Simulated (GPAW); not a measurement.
Input of a GPAW 26.7.0 run:

run.py

```python
import json
import numpy as np
from ase.dft.bandgap import bandgap
from ase.io import read, write
from ase.units import GPa
from gpaw import GPAW, PW, setup_paths

setup_paths.insert(0, '.')

atoms = read('NbRu.xyz')

calc = GPAW(mode=PW(510),
            xc='AM05',
            kpts={'size': (8, 8, 8), 'gamma': True},
            occupations={'name': 'fermi-dirac', 'width': 0.05},
            nbands=28,
            convergence={'density': 1e-05, 'energy': 1e-05},
            maxiter=150,
            txt='gpaw.txt')
atoms.calc = calc
energy = atoms.get_potential_energy()
forces = atoms.get_forces()
stress = atoms.get_stress()
calc.write('gs.gpw')
write('result.traj', atoms)
print(f'Energy: {energy:.6f} eV')
print('Forces (eV/A):')
print(forces.round(4))
print('Stress (GPa):', (stress / GPa).round(3))
print('Fermi level:', round(calc.get_fermi_level(), 4), 'eV')
print(f'Gap: {bandgap(calc)[0]:.4f} eV, direct: {bandgap(calc, direct=True)[0]:.4f} eV')

size = (12, 12, 12)
dense = calc.fixed_density(kpts={'size': size, 'gamma': True}, update_fermi_level=True,
                           convergence={'bands': 'CBM+2.0', 'eigenstates': 1e-7}, txt='dense.txt')
ef = dense.get_fermi_level()
index = np.round(dense.get_bz_k_points() * size).astype(int) % size
recip = 2 * np.pi * atoms.cell.reciprocal()
sheets = []
for s, e_kn in enumerate(dense.eigenvalues()):
    for n in range(e_kn.shape[1] - 2):
        if e_kn[:, n].min() < ef < e_kn[:, n].max():
            e = np.empty(size)
            e[tuple(index.T)] = e_kn[dense.get_bz_to_ibz_map(), n] - ef
            de = np.array([(np.roll(e, -1, c) - np.roll(e, 1, c)) * size[c] / 2 for c in range(3)])
            v = np.linalg.norm(np.einsum('vc,cxyz->vxyz', np.linalg.inv(recip), de), axis=0)
            w = np.exp(-(e / 0.1)**2) / (0.1 * np.pi**0.5)
            sheets.append({'spin': s, 'band': n, 'filled': (e < 0).mean(), 'dos': w.mean(), 'bottom': e.min(), 'top': e.max(),
                           'velocity': (w * v).sum() / w.sum() * 1.519267e5, 'slice': e[:, :, 0].round(3).tolist()})
            print(f'spin {s} band {n}: filled share {sheets[-1]["filled"]:.3f}, from {e.min():.3f} to {e.max():.3f} eV,',
                  f'{w.mean():.3f} states/eV, mean velocity {sheets[-1]["velocity"]:.3e} m/s')
print('Fermi level on the dense mesh:', round(ef, 4), 'eV,', len(sheets), 'sheets')
json.dump({'ef': ef, 'sheets': sheets}, open('fermi.json', 'w'))
```

NbRu.xyz

```xyz
2
Lattice="3.1840000000 0.0000000000 0.0000000000 0.0000000000 3.1840000000 0.0000000000 0.0000000000 0.0000000000 3.1840000000" Properties=species:S:1:pos:R:3 pbc="T T T"
Ru     1.5920000000      1.5920000000      1.5920000000
Nb     0.0000000000      0.0000000000      0.0000000000
```

Potentials or basis: PAW data sets generated in the run's folder for this functional, pw.

Launch:

```console
$ gpaw-setup -f AM05 Nb Ru
$ OMP_NUM_THREADS=1 python run.py
```

Task: Estimate the pressure.

Result: -11.6 GPa.

Task: Predict the band gap on the k mesh.

Result: None (metal or under the smearing width).

Caveat: the cutoff is short for stress and forces, so pressures can be off by a GPa or more.

Run time: the GPAW run behind this needed 38 s of wall time on one thread of Arm Neoverse V2. The host was shared with other jobs, which can slow a run.
